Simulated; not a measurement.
**MgNb2O6: field gradients at two levels of theory**

Cell: a COD entry (perhaps calculated rather than measured) whose atoms were relaxed with PBE, the cell held.

Space group Pbcn (No. 60); a = 14.1875, b = 5.7001, c = 5.0331 Å.

| site | Wyckoff | site symmetry | x | y | z |
| --- | --- | --- | --- | --- | --- |
| Mg | 4c | .2. | 0.0000 | 0.1663 | 0.2500 |
| Nb | 8d | 1 | 0.1596 | 0.3159 | 0.7509 |
| O13 | 8d | 1 | 0.0950 | 0.3950 | 0.4279 |
| O21 | 8d | 1 | 0.0794 | 0.1139 | 0.9104 |
| O29 | 8d | 1 | 0.2556 | 0.1240 | 0.5788 |

One atom of each set is listed.

First run. Level of theory: DFT, PBE, plane waves and PAW, scalar-relativistic, 420 eV cutoff, Γ-centred 2×4×5 k-points, Fermi–Dirac smearing 0.02 eV.

```tsv
site	V_zz (10²¹ V/m²)	η
Mg	0.36	0.47
Nb	7.44	0.34
O13	-2.19	0.48
O21	0.98	0.84
O29	-3.21	0.59
```

Second run. The same atoms and settings, except that the functional is r2SCAN and the cutoff is 500 eV.

**Question.** What does the second run give?

**Answer.** 

```
site   V_zz     η  change of V_zz
  Mg   0.36  0.51            0.00
  Nb   7.46  0.32           +0.02
 O13  -2.30  0.39           -0.11
 O21   0.91  0.67           -0.07
 O29  -3.30  0.61           -0.09
```

The largest change of V_zz is on O13, from -2.19 to -2.30. The whole tensor moves most on Nb, by 0.31 along its most changed direction. In per cent, |V_zz| changes by 0 on Nb, -8 to +5 on O (all sites that start above 0.5). Where |V_zz| stays above 0.1, η moves most on O21, from 0.84 to 0.67.

Without spin–orbit coupling (the program notes it for Nb) the gradients can shift by some per cent, and by up to a factor of two, as the program warns.
For the first run: At this cell the principal stresses reach 5 GPa in size with PBE, which can matter for small gradients.

Of two timed runs behind this (inputs of 36 atoms), the shorter took 5.9 min of wall time and the longer 8.5 min, on one thread of Arm Neoverse V1. Launch command: `dft run input.yaml --threads 1 --pin off --max-ram 3072MiB --backend cpu --events-out ev --progress --plain --runs-dir out`. The hosts were shared with other jobs. The program was a development build.
